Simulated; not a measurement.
# Telling polymorphs of Li4B2O5 apart by ¹⁷O

Level of theory: DFT, r2SCAN, plane waves and PAW, scalar-relativistic, 500 eV cutoff. Q(¹⁷O) = -25.58 mb, I = 5/2. The cells come from the Materials Project (computed, not necessarily observed phases), with the atoms as given. Calculated pressures reach 5 GPa in size and forces 0.4 eV/Å in them. Spin–orbit coupling is left out.

Q: Rank the structures by their largest ¹⁷O |C_Q|, smallest first.
A. C2/c, 22 atoms in the cell run; O sites: (1) 1 B at 1.36 Å, 3 Li at 1.98–2.08 Å; also 2 Li at 2.35–2.70 Å. (2) 1 B at 1.37 Å, 4 Li at 1.95–2.16 Å; also 3 Li at 2.87–3.29 Å. (3) 2 B at 1.44 Å, 2 Li at 2.14 Å; also 2 Li at 3.16 Å.
B. P-1, 22 atoms in the cell run; O sites: (1) 1 B at 1.38 Å, 4 Li at 1.98–2.08 Å. (2) 2 B at 1.42–1.53 Å, 1 Li at 2.00 Å; also 4 Li at 2.42–3.02 Å. (3) 1 B at 1.41 Å, 4 Li at 1.92–1.96 Å; also 1 Li at 3.00 Å. (4) 1 B at 1.39 Å, 4 Li at 1.98–2.11 Å; also 3 Li at 2.83–3.34 Å. (5) 2 B at 1.50–1.56 Å, 2 Li at 1.90–1.98 Å; also 2 Li at 2.31–2.82 Å.

A: A (5.08 MHz), B (5.87 MHz).

Of two timed runs behind this (inputs of 22 atoms), the shorter needed 32 s of wall time and the longer 91 s, on one thread of Intel Xeon 6975P-C (Granite Rapids) or Intel Xeon Platinum 8259CL (Skylake/Cascade Lake). The hosts were shared, so the times are rough. The program was a development build.
